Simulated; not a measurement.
# SiO2 (Ima2): tuning lower state search

Aim: find the choice of lower state search that runs SiO2 fastest, at PBE. This setting moves, with any that are tied to it; all else stays.

Program: an electronic-structure code. These are calculated values, not measurements. Logs are shortened: lines on timing, memory, paths and dates and some standing lists are left out, and cuts for length are marked.

## Step 1: The structure

Symmetry: Ima2, No. 46, orthorhombic system. Conventional cell: a = 10.217 Å, b = 7.958 Å, c = 4.957 Å, α = 90.00°, β = 90.00°, γ = 90.00°. Si (site symmetry 1) has 4 O at 1.61 to 1.62 Å as nearest neighbours. O (site symmetry 2) is surrounded by 2 Si at 1.61 Å. Around O (site symmetry m) lie 2 Si at 1.62 Å. Around O (site symmetry 1) lie 2 Si at 1.62 Å.

## Step 2: With lower state search off

The input, input.yaml:

```yaml
crystal:
  lattice:
    - [-5.1085, 3.97895, 2.47825]
    - [5.1085, -3.97895, 2.47825]
    - [5.1085, 3.97895, -2.47825]
  atoms:
    - { symbol: Si, position: [0.1434, 0.89817, 0.04157] }
    - { symbol: Si, position: [0.8566, 0.10183, 0.95843] }
    - { symbol: Si, position: [0.1434, 0.60183, 0.74523] }
    - { symbol: Si, position: [0.8566, 0.39817, 0.25477] }
    - { symbol: O, position: [0.90569, 0.90569, 0.0] }
    - { symbol: O, position: [0.90569, 0.40569, 0.5] }
    - { symbol: O, position: [0.0339, 0.70843, 0.82547] }
    - { symbol: O, position: [0.88296, 0.20843, 0.17453] }
    - { symbol: O, position: [0.12464, 0.7359, 0.23008] }
    - { symbol: O, position: [0.50582, 0.89456, 0.76992] }
    - { symbol: O, position: [0.12464, 0.39456, 0.88874] }
    - { symbol: O, position: [0.50582, 0.2359, 0.11126] }
hamiltonian:
  xc: pbe
  pseudopotentials: { kind: paw }
kpoints:
  mp_grid: { grid: [5, 5, 5] }
scf:
  occupations: { method: fermi_dirac, width: 0.1 }
  lower_state_search: "off"
output:
  forces: true
  stress: true
  eigenvalues: true
```

Potentials or basis: built-in PAW.

Started as:

```console
dft run input.yaml --threads 8 --pin off --max-ram 65536MiB --backend cpu --events-out ev --progress --plain --runs-dir out
```

The log of the run:

```text
Warning: RAYON_NUM_THREADS=56 ignored (pool sized by the plan → 8); use --threads N
Engine: dft, aarch64-unknown-linux-gnu
Pseudopotentials: kind: paw
Pseudopotential: Si, paw, valence charge 4, recommended cutoff 420 eV (normal), Si.paw
Pseudopotential: O, paw, valence charge 6, recommended cutoff 420 eV (normal), O.paw
Functional definition: PBE
  parameter kappa = 0.804
  parameter beta = 0.06672455060314922
  exchange = pbe_x(kappa = kappa, mu = beta*pi^2/3)
  correlation = pbe_c(beta = beta)
Crystal: 12 atoms, lattice volume = 201.496 Å³
Basis set: ecut = 420 eV, 3965 PW (Γ), exchange–correlation on 96×96×96 points (8 copies of the dense FFT grid, shifted against one another)
Bands: 44, of which v1, the nominal top of the filled ones, is band 32 counted from 1 (31 counted from 0)
Symmetry: 4 space group operations
Space group: Ima2 (ITA 46), of the structure as read, at distance tolerance 5.9e-5 Å
k-points: 27 of 125 (time reversal used)
Non-local potential: Si, projectors of the file, l = 0: 2, l = 1: 2, l = 2: 2
Non-local potential: O, projectors of the file, l = 0: 2, l = 1: 2, l = 2: 1
PAW form: soft (Blöchl's): semilocal exchange-correlation on the pseudo side does not see the compensation charge
PAW one-centre angular grid: Si, 110 points (default); XC on 64 Gauss nodes
PAW one-centre angular grid: O, 110 points (default); XC on 64 Gauss nodes
[... 32 lines left out ...]
  E_smearing   = -0.000000  (= −TS)
  E_closure    = 0.000000  (closes the sum)
  Σ components = -7096.151433   (vs F -7096.151433, Δ=0.00e0)
--- Forces (eV/Å), atoms counted from 1 ---
  atom   1  Si     0.17198015    -0.11216955     0.02989178
  atom   2  Si    -0.17198015     0.11216955     0.02989178
  atom   3  Si    -0.17198015    -0.11216955     0.02989178
  atom   4  Si     0.17198015     0.11216955     0.02989178
  atom   5  O     -0.00000000     0.00000000     0.11506604
  atom   6  O      0.00000000     0.00000000     0.11506604
  atom   7  O      0.00000000    -0.37829995    -0.15716339
  atom   8  O      0.00000000     0.37829995    -0.15716339
  atom   9  O      0.15275589     0.11570431    -0.00884073
  atom  10  O     -0.15275589    -0.11570431    -0.00884073
  atom  11  O     -0.15275589     0.11570431    -0.00884073
  atom  12  O      0.15275589    -0.11570431    -0.00884073
  max |Σ_I F_I| component: 9.51e-6 eV/Å
--- Stress (GPa, compression-positive) ---
        2.980163       0.000000       0.000000
        0.000000       3.414289       0.000000
        0.000000       0.000000       2.571455
  P = ⅓ Tr σ = 2.9886 GPa (29.886 kbar)
--- Band table (eV; the first three rows and the last of 27) ---
  k-point 0: bands = ["-19.4418", "-18.4679", "-17.9811", "-17.9405", "-17.4068", "-17.3439", "-17.3296", "-17.2877", "-8.1643", "-7.9454", "-7.4898", "-5.6037", "-5.5451", "-5.2532", "-5.2446", "-4.7243", "-3.5532", "-2.8717", "-2.5916", "-2.3568", "-2.0346", "-1.9026", "-1.8432", "-1.6847", "-1.5392", "-1.3405", "-1.2989", "-1.1128", "-0.9088", "-0.7537", "-0.4945", "-0.3318", "5.6772", "9.0646", "9.2337", "9.2890", "9.4106", "9.6722", "9.7004", "9.8637", "10.0500"]
  k-point 1: bands = ["-19.3983", "-18.5908", "-18.0641", "-17.7813", "-17.3913", "-17.3521", "-17.3218", "-17.2903", "-8.4145", "-7.9495", "-7.1670", "-5.6505", "-5.4944", "-5.2734", "-5.2039", "-4.7904", "-3.5267", "-2.8911", "-2.5833", "-2.3537", "-2.0769", "-1.9727", "-1.8958", "-1.6980", "-1.5521", "-1.3694", "-1.3326", "-1.0216", "-0.9325", "-0.7014", "-0.4772", "-0.2901", "5.9236", "8.4774", "9.1843", "9.2995", "9.3384", "9.6674", "9.8172", "10.1723", "10.3173"]
  k-point 2: bands = ["-19.3019", "-18.7887", "-18.0882", "-17.6695", "-17.3601", "-17.3507", "-17.3173", "-17.2985", "-8.6657", "-7.9427", "-6.7877", "-5.7493", "-5.4018", "-5.2819", "-5.1155", "-4.9521", "-3.4680", "-2.9354", "-2.5300", "-2.3383", "-2.3168", "-2.0737", "-1.8202", "-1.7378", "-1.5685", "-1.4476", "-1.3392", "-1.0123", "-0.8318", "-0.7129", "-0.3926", "-0.2422", "6.5491", "7.5727", "9.0938", "9.2721", "9.4377", "9.7917", "9.8532", "10.1096", "10.3785"]
  k-point 26: bands = ["-19.1569", "-18.8553", "-18.4354", "-17.3923", "-17.3708", "-17.3336", "-17.3040", "-17.2974", "-9.1504", "-7.3253", "-6.6364", "-5.8881", "-5.6409", "-5.3359", "-5.0529", "-4.7622", "-3.3959", "-3.1228", "-2.5268", "-2.4702", "-2.2441", "-2.0841", "-1.9736", "-1.7823", "-1.5373", "-1.4092", "-1.2602", "-1.1013", "-1.0351", "-0.6420", "-0.1747", "-0.1682", "7.0095", "8.2333", "8.3051", "8.6081", "9.2641", "9.5222", "10.2865", "10.3998", "10.5466"]
```

Run time: 5.1 s. Hardware: 8 threads of Arm Neoverse N1, host not shared; peak memory 0.72 GiB.

Results:

- Free energy: -7096.1514 eV
- Pressure: 3.0 GPa
- Largest force: 0.410 eV/Å
- Band gap on the k mesh: 5.76 eV, indirect (least direct gap 6.01 eV)

## Step 3: With lower state search light

input.yaml: that of step 2 with these lines changed.

```diff
@@ -25,3 +25,3 @@
   occupations: { method: fermi_dirac, width: 0.1 }
-  lower_state_search: "off"
+  lower_state_search: light
 output:
```

Potentials or basis: built-in PAW.

Started as:

```console
dft run input.yaml --threads 8 --pin off --max-ram 65536MiB --backend cpu --events-out ev --progress --plain --runs-dir out
```

Wall time 5.1 s (8 threads of Arm Neoverse N1, host not shared); peak memory 0.72 GiB.

It converged, with:

| Quantity | Value |
| --- | --- |
| Free energy | -7096.1514 eV |
| Pressure | 3.0 GPa |
| Largest force | 0.410 eV/Å |
| Band gap on the k mesh | 5.76 eV, indirect (least direct gap 6.01 eV) |

## Step 4: With lower state search standard

input.yaml: that of step 3 with these lines changed.

```diff
@@ -25,3 +25,3 @@
   occupations: { method: fermi_dirac, width: 0.1 }
-  lower_state_search: light
+  lower_state_search: standard
 output:
```

Started as:

```console
dft run input.yaml --threads 8 --pin off --max-ram 65536MiB --backend cpu --events-out ev --progress --plain --runs-dir out
```

It took 5.1 s on 8 threads of Arm Neoverse N1, host not shared; peak memory 0.72 GiB.

It converged, with:

```yaml
Free_energy: -7096.1514 eV
Pressure: 3.0 GPa
Largest_force: 0.410 eV/Å
Band_gap_on_the_k_mesh: 5.76 eV, indirect (least direct gap 6.01 eV)
```

## Step 5: With lower state search full

input.yaml: that of step 4 with these lines changed.

```diff
@@ -25,3 +25,3 @@
   occupations: { method: fermi_dirac, width: 0.1 }
-  lower_state_search: standard
+  lower_state_search: full
 output:
```

Started as:

```console
dft run input.yaml --threads 8 --pin off --max-ram 65536MiB --backend cpu --events-out ev --progress --plain --runs-dir out
```

Wall time 62 s (8 threads of Arm Neoverse N1, host not shared); peak memory 1 GiB.

The run converged. Its results:

- Free energy: -7096.1514 eV
- Pressure: 3.0 GPa
- Largest force: 0.410 eV/Å
- Band gap on the k mesh: 5.76 eV, indirect (least direct gap 6.01 eV)

## Step 6: Result

```csv
lower state search,energy less the last converged row (meV/atom),SCF cycles,wall time (s),peak memory (GiB)
off,0.00,7,5.1,0.72
light,0.00,7,5.1,0.72
standard,0.00,7,5.1,0.72
full,0.00,9,62,1
```

Fastest here: standard (5.1 s), level within noise with off, light; slowest of those that converged: full (62 s). These are single runs, one after another on one machine, so differences under about a fifth mean little.

Caveats: odd divisions of the mesh miss points on the zone boundary, where band edges often lie, so the gap on the mesh can be too wide.
